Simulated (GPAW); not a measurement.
# Nb2N (P-3m1) in GPAW: single point with PBE

Aim: the single point of Nb2N with PBE.

All numbers are computed with GPAW 26.7.0; they aren't measurements. Logs are shortened: lines on timing, memory, paths and dates and some standing lists are left out, and cuts for length are marked. The log counts tension as positive stress, the text compression.

## (1) Starting point

It takes space group P-3m1 (No. 164, trigonal). The conventional cell has a = 3.157 Å, b = 3.157 Å, c = 4.857 Å, α = 90.00°, β = 90.00°, γ = 120.00°. Nb (site symmetry 3m) has 3 N at 2.18 Å as nearest neighbours. N (site symmetry -3m) has 6 Nb at 2.18 Å as nearest neighbours.

The cell comes from a database or a generator and needn't be the stable form of this composition.

## (2) Single point, PBE

The input, run.py:

```python
from ase.dft.bandgap import bandgap
from ase.io import read, write
from ase.units import Bohr, GPa
from gpaw import GPAW, PW
from gpaw.elf import elf_from_dft_calculation

atoms = read('POSCAR')

calc = GPAW(mode=PW(800),
            xc='PBE',
            kpts={'size': (10, 10, 6), 'gamma': True},
            occupations={'name': 'fermi-dirac', 'width': 0.05},
            nbands=30,
            convergence={'density': 1e-05, 'energy': 1e-05},
            maxiter=150,
            txt='gpaw.txt')
atoms.calc = calc
energy = atoms.get_potential_energy()
forces = atoms.get_forces()
stress = atoms.get_stress()
calc.write('gs.gpw')
write('result.traj', atoms)
print(f'Energy: {energy:.6f} eV')
print('Forces (eV/A):')
print(forces.round(4))
print('Stress (GPa):', (stress / GPa).round(3))
print('Fermi level:', round(calc.get_fermi_level(), 4), 'eV')
print(f'Gap: {bandgap(calc)[0]:.4f} eV, direct: {bandgap(calc, direct=True)[0]:.4f} eV')

# fields on the real-space grid
write('density.cube', atoms, data=calc.get_pseudo_density() * Bohr**3)
write('potential.cube', atoms, data=calc.get_electrostatic_potential())
write('elf.cube', atoms, data=elf_from_dft_calculation(calc).data)
```

The input, POSCAR:

```
Nb2N
1.0
    3.1574200603      0.0000000000      0.0000000000
   -1.5787100301      2.7344059826      0.0000000000
    0.0000000000      0.0000000000      4.8566930000
Nb N
2 1
Direct
    0.3333333333      0.6666666667      0.7475800000
    0.6666666667      0.3333333333      0.2524200000
    0.0000000000      0.0000000000      0.5000000000
```

Potentials or basis: GPAW PAW data sets (gpaw-data 1.2.1), pw.

Run with:

```console
> OMP_NUM_THREADS=1 python run.py
```

gpaw.txt:

```text
__  _  _
 | _ |_)|_||  |
 |__||  | ||/\| - 26.7.0

Input parameters:
  mode=PW(ecut=800.0),
  convergence={'density': 1e-05, 'energy': 1e-05},
  kpts=MonkhorstPack(size=(10, 10, 6), gamma=True),
  maxiter=150,
  nbands=30,
  occupations=Occupations(name='fermi-dirac', width=0.05),
  xc=XC(name='PBE')

Diagonalizing LCAO Hamiltonian
Converting LCAO to pw mode

         Nb

       N
            Nb

Atoms  # Å, Bohr magnetons
|   | symbol |         x |        y |        z |    initial magnetic moments |
|---|--------|-----------|----------|----------|-----------------------------|
| 0 |     Nb | -0.000000 | 1.822937 | 3.630767 | ( 0.0000,  0.0000,  0.0000) |
| 1 |     Nb |  1.578710 | 0.911469 | 1.225926 | ( 0.0000,  0.0000,  0.0000) |
| 2 |      N |  0.000000 | 0.000000 | 2.428346 | ( 0.0000,  0.0000,  0.0000) |

Unit cell  # Å
| periodic |         x |        y |        z |  lengths |     angles |
|----------|-----------|----------|----------|----------|------------|
|      yes |  3.157420 | 0.000000 | 0.000000 | 3.157420 |  90.000000 |
|      yes | -1.578710 | 2.734406 | 0.000000 | 3.157420 |  90.000000 |
|      yes |  0.000000 | 0.000000 | 4.856693 | 4.856693 | 120.000000 |

Number of symmetries: 12
Symmetry operations  # r_c * U_cc + t_c -> r_c
|    | kind |            matrix            |
|----|------|------------------------------|
|  0 |  σ   |  1, 1, 0,  0,-1, 0,  0, 0, 1 |
|  1 |  S6  |  1, 1, 0, -1, 0, 0,  0, 0,-1 |
|  2 |  E   |  1, 0, 0,  0, 1, 0,  0, 0, 1 |
|  3 |  C2  |  1, 0, 0, -1,-1, 0,  0, 0,-1 |
|  4 |  C2  |  0, 1, 0,  1, 0, 0,  0, 0,-1 |
|  5 |  C3  |  0, 1, 0, -1,-1, 0,  0, 0, 1 |
|  6 |  S6  |  0,-1, 0,  1, 1, 0,  0, 0,-1 |
|  7 |  σ   |  0,-1, 0, -1, 0, 0,  0, 0, 1 |
|  8 |  σ   | -1, 0, 0,  1, 1, 0,  0, 0, 1 |
|  9 |  i   | -1, 0, 0,  0,-1, 0,  0, 0,-1 |
| 10 |  C3  | -1,-1, 0,  1, 0, 0,  0, 0, 1 |
| 11 |  C2  | -1,-1, 0,  0, 1, 0,  0, 0,-1 |

BZ-sampling:
  Number of BZ points: 600
  Number of IBZ points: 72

  Monkhorst-Pack size: [10, 10, 6]
  Monkhorst-Pack shift: [0.05, 0.05, 0.08333333333333333]

K-points  # in reciprocal-cell coordinates
|     |                                coordinates |     weight |
|-----|--------------------------------------------|------------|
|   0 | (  0.00000000,   0.00000000,   0.00000000) | 0.00166667 |
|   1 | (  0.00000000,   0.00000000,   0.16666667) | 0.00333333 |
|   2 | (  0.00000000,   0.00000000,   0.33333333) | 0.00333333 |
|   3 | (  0.00000000,   0.00000000,   0.50000000) | 0.00166667 |
|   4 | (  0.10000000,   0.00000000,  -0.33333333) | 0.01000000 |
|   5 | (  0.10000000,   0.00000000,  -0.16666667) | 0.01000000 |
|   6 | (  0.10000000,   0.00000000,   0.00000000) | 0.01000000 |
|   7 | (  0.10000000,   0.00000000,   0.16666667) | 0.01000000 |
|   8 | (  0.10000000,   0.00000000,   0.33333333) | 0.01000000 |
|   9 | (  0.10000000,   0.00000000,   0.50000000) | 0.01000000 |
| ... |                                            |            |
|  71 | (  0.50000000,   0.50000000,   0.50000000) | 0.00500000 |

Plane wave coefficients: 2189
Cutoff: 800.0 eV

Spin-components: 1 (collinear spins)
Bands:           30
Projectors:      17
Spin-degeneracy: 2
Datatype:        complex128

Parallelization:
  kpt:    1
  domain: 1
  band:   1

Density:
  Valence electrons: 31.0
  Components: 1
  Grid points: [21 21 32]
  Charge: 0.0  # |e|

Potential:
  Grid points: [21 21 32]

species:
  Nb:
    name:    Niobium
    Z:       41.0
    valence: 13
    core:    28
    charge:  0.0  # [|e|]
    compensation charges:
      type: gauss
      rc: 0.40  # [Å]
      lmax: 2
    cutoffs:
      filter: 2.35  # [Å]
      core: 1.51  # [Å]
    projectors
    | kind |    occ | energy [eV] | rcut [Å] |
    |------|--------|-------------|----------|
    |   4s |  2.000 |     -58.361 |    1.323 |
    |   5s |  1.000 |      -3.980 |    1.323 |
    |   4p |  6.000 |     -34.526 |    1.323 |
    |   5p |  0.000 |      -1.111 |    1.323 |
    |   4d |  4.000 |      -3.041 |    1.244 |
    |    d |        |      24.171 |    1.244 |

    Using partial waves for Nb as LCAO basis

  N:
    name:    Nitrogen
    Z:       7.0
    valence: 5
    core:    2
    charge:  0.0  # [|e|]
    compensation charges:
      type: gauss
      rc: 0.18  # [Å]
      lmax: 2
    cutoffs:
      filter: 1.11  # [Å]
      core: 0.96  # [Å]
    projectors
    | kind |    occ | energy [eV] | rcut [Å] |
    |------|--------|-------------|----------|
    |   2s |  2.000 |     -18.583 |    0.603 |
    |   2p |  3.000 |      -7.089 |    0.529 |
    |    s |        |       8.629 |    0.603 |
    |    p |        |      20.123 |    0.529 |
    |    d |        |       0.000 |    0.577 |

    Using partial waves for N as LCAO basis

Reference energy: -209294.017082  # eV

eigensolver:
  PPCG
  Converge bands: occupied
  niter=2

density mixing:
  MSR1-Mixer
  Pratt-step length: 0.05
  Maximum mixing coefficient: 0.75
  Old densities: 10
  SVD Regularization: 0.005
  Good broyden scale: 1.0
  Trust region scale: 1.0
  Backstep threshold: 4.0
  History deletion threshold: 6.0
  Fourier metric: weight=20.0, sigma=0.015

occupation numbers:
  Fermi-Dirac:
    width: 0.0500  # eV

poisson solver:
  ecut: 6400.0  # eV

xc functional:
  name: PBE with 2 nearest neighbor stencil

convergence criteria:
- Maximum integral of absolute [dens]ity change: 1e-05 electrons / valence electron
- Maximum [total energy] change in last 3 cyles: 1e-05 eV / valence electron
- Maximum integral of absolute [eigenst]ate change: 4e-08 eV^2 / valence electron
maximum number of iterations: 150

SCF iterations
|iter     | |      energy | eigst |  dens |
|---------|-|-------------|-------|-------|
|iter:   1| |  -35.396039 | +0.17 |       |
|iter:   2| |  -34.299088 | -1.97 | -0.89 |
|iter:   3| |  -31.711872 | -1.13 | -0.94 |
|iter:   4| |  -31.670207 | -2.41 | -1.54 |
|iter:   5| |  -31.659614 | -2.93 | -1.83 |
|iter:   6| |  -31.658319 | -3.86 | -2.18 |
|iter:   7| |  -31.658354 | -4.83 | -2.77 |
|iter:   8| |  -31.658359c| -6.50 | -3.73 |
|iter:   9| |  -31.658360c| -7.31 | -4.14 |
|iter:  10| |  -31.658360c| -8.22c| -5.14c|

Converged in 10 steps
Energy contributions relative to reference atoms: (reference = -209294.017082)

Energy contributions:
  Kinetic:           5.142445
  Coulomb:         -17.247685
  Zero:             -0.118539
  External:          0.000000
  Xc:              -19.428956
  Entropy:          -0.011250
  Spinorbit:         0.000000
  ----------------------------
  Free energy:     -31.663985
  Extrapolated:    -31.658360

dipole moment: (-3.923277, -6.795315, 0.000001)  # |e|*Ang

Fermi level: 12.168
Eigenvalues  # (at kpt = [0.000, 0.000, 0.000])
| band index |      eig [eV] | occ [0-2] |
|------------|---------------|-----------|
|          0 |       -43.392 |     2.000 |
|        ... |               |           |
|          8 |        -4.067 |     2.000 |
|          9 |         4.950 |     2.000 |
|         10 |         6.462 |     2.000 |
|         11 |         6.462 |     2.000 |
|         12 |         8.894 |     2.000 |
|         13 |        11.775 |     1.999 |
|         14 |        11.863 |     1.996 |
|         15 |        11.863 |     1.996 |
|         16 |        12.259 |     0.281 |
|         17 |        12.259 |     0.281 |
|         18 |        12.837 |     0.000 |
|         19 |        13.345 |     0.000 |
|         20 |        13.345 |     0.000 |
|         21 |        17.745 |     0.000 |
|         22 |        18.043 |     0.000 |
|         23 |        18.043 |     0.000 |
|        ... |               |           |
|         29 |        30.000 |     0.000 |

No gap
No difference between direct/indirect transitions

Forces  # eV/Ang
|        x |        y |        z |
|----------|----------|----------|
| -0.00000 |  0.00000 | -0.31041 |  # Nb   0
|  0.00000 | -0.00000 |  0.31041 |  # Nb   1
|  0.00000 |  0.00000 |  0.00000 |  # N    2

Stress tensor  # eV/Ang^3
|         x |         y |        z |
|-----------|-----------|----------|
|  0.033024 | -0.000000 | 0.000000 |
| -0.000000 |  0.033024 | 0.000000 |
|  0.000000 |  0.000000 | 0.028185 |

# Writing to gs.gpw (mode='')
```

Wall time 44 s (1 thread of Intel Xeon 6975P-C (Granite Rapids), shared host); peak memory 0.25 GiB.

What came out:

* Free energy: -31.6640 eV
* Pressure: -5.0 GPa
* Largest force: 0.310 eV/Å
* Band gap on the k mesh: none (metal or under the smearing width)

Forces in eV/Å, atoms in the order of the input:
```
Nb   0.000  0.000 -0.310
Nb   0.000  0.000  0.310
N    0.000  0.000  0.000
```

Levels at points of the mesh, in eV from the Fermi level:
```
           k point  band 13  band 14  band 15  band 16  band 17  band 18
(0.00, 0.00, 0.00)    -3.27    -0.39    -0.31    -0.31     0.09     0.09
(0.00, 0.00, 0.50)    -1.92    -1.76    -1.07    -1.07     1.76     1.76
(0.50, 0.50, 0.00)    -3.89    -1.99    -0.88     1.59     1.93     3.08
(0.50, 0.50, 0.50)    -2.81    -1.53    -1.28     0.32     0.71     2.41
```

Caveat: the density grid can change from cell to cell, which puts small steps into energies and stress.
